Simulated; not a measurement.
## PtSeS: what symmetry allows forces and stress to be

```yaml
crystal:
  lattice:
    - [3.66558, 0.00000, 0.00000]
    - [-1.83279, 3.17449, 0.00000]
    - [0.00000, 0.00000, 5.23868]
  atoms:
    - { symbol: Pt, position: [0.33333, 0.66667, 0.01566] }
    - { symbol: Se, position: [0.00000, 0.00000, 0.81392] }
    - { symbol: S, position: [0.66667, 0.33333, 0.17042] }
```

Theory: DFT PBEsol, scalar-relativistic, plane waves, PAW.

Cutoff 420 eV; k points 12×12×8 on the computed 3-atom cell (Γ-centred); Gaussian smearing, width 0.05 eV; no spin polarisation.

This distorted cell has space group P3m1, with 6 operations.

Problem. Without a calculation: in which directions can each atom feel a force?

Solution. A force must be left unchanged by every operation that keeps its atom in place, so it lies in the space that those operations leave fixed. Atoms that the group maps onto each other feel forces of one size.
| atom | site symmetry | operations at the site | equivalent to atom | allowed force (Cartesian) |
| --- | --- | --- | --- | --- |
| Pt1 | 3m. | 6 | 1 | along (0.00, 0.00, 1.00) |
| Se2 | 3m. | 6 | 2 | along (0.00, 0.00, 1.00) |
| S3 | 3m. | 6 | 3 | along (0.00, 0.00, 1.00) |

That leaves 3 independent force components of 9, tied by 1 condition that the forces sum to zero, so 2 remain. A relaxation in this cell that keeps the symmetry moves the atoms in these directions alone.

Problem. And the stress tensor?

Solution. It must be invariant under the point group, which leaves 2 independent components: yz, xz, xy vanish; xx = yy.

Problem. Do the computed values obey this?

Solution. Yes. Forces (eV/Å):
```
Pt1  0.000  0.000 -0.530
Se2  0.000  0.000 -3.715
S3   0.000  0.000  4.245
```

Stress (GPa, compression positive, xx yy zz yz xz xy): 26.41 26.41 18.18 0.00 0.00 0.00. The program imposes the same operations on density, forces and stress, so this confirms the analysis and is no independent test of the calculation.

Spin–orbit coupling is left out, which can shift energies with elements as heavy as these. The cell holds layers, and where no dispersion correction was added their binding is poorly described.

The PBEsol single point behind this (3 atoms in its input) took 9.2 s (wall time) on one thread (processor not recorded). The program was a development build.
